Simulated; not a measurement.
Runs of the program on CaSi2. Symmetry: R-3m, No. 166, trigonal system. The conventional cell has a = 3.838 Å, b = 3.838 Å, c = 15.836 Å, α = 90.00°, β = 90.00°, γ = 120.00°. Ca (site symmetry -3m) has 8 Si at 3.10 to 3.12 Å as nearest neighbours. Si (site symmetry 3m) has 3 Si at 2.41 Å as nearest neighbours. The cell is a database's computed one.

| task | level | cell | smearing | points for each segment of the path | gap on the mesh (eV) | pressure (GPa) | relaxed volume (Å³/atom) | largest force (eV/Å) |
| --- | --- | --- | --- | --- | --- | --- | --- | --- |
| relaxation of cell and atoms | RPBE | relaxed | fermi-dirac 0.05 eV | - | - | 0.0 | 23.14 | - |
| band structure | PBEsol | as given | fermi-dirac 0.05 eV | 14 | none | -1.5 | - | (a) |
| single point | PBE | as given | gaussian 0.011 eV | - | none | 0.4 | - | 0.13 |
| relaxation of cell and atoms | LDA | relaxed | fermi-dirac 0.05 eV | - | - | 0.0 | 21.28 | - |
| band structure | LDA | as given | fermi-dirac 0.05 eV | 14 | none | -3.3 | - | 0.05 |
| band structure | PBE | as given | fermi-dirac 0.05 eV | 14 | none | 0.3 | - | 0.10 |
| band structure | RPBE | as given | fermi-dirac 0.05 eV | 14 | none | (c) | - | (d) |
| relaxation of cell and atoms | PBEsol | relaxed | fermi-dirac 0.05 eV | - | - | 0.0 | (b) | - |

Alike in all rows: potentials or basis built-in PAW; no spin polarisation; k mesh 8 × 8 × 8; cutoff (eV) 420.

Fill in the values left out.

(a) 0.07; (b) 21.89; (c) 2.0; (d) 0.11.

Caveats: the PAW data sets come from PBE, with cores solved anew for the run's functional, which leaves a small shift of forces and pressure (some runs); the plane-wave basis is chosen anew once the cell has moved, so the energies of steps on either side of that aren't comparable (some runs).

A gap of «none» marks a metal or a gap under the smearing width.

Timing: 8 timed runs behind this (inputs of 3 atoms) took 1.3 to 6.6 s of wall time each (median 2.6 s), on 2 threads of Intel Xeon 6975P-C (Granite Rapids). Among them: PBE single point, 1.3 s; LDA band structure, 2.2 s; PBE band structure, 2.6 s; RPBE band structure, 2.7 s; RPBE cell relaxation, 5 s; LDA cell relaxation, 6.6 s. Launch command: `dft run input.yaml --threads 2 --pin off --max-ram 5632MiB --backend cpu --events-out ev --progress --plain --runs-dir out`. Each time covers all that its run computed. The hosts were shared with other jobs. The program was a development build.
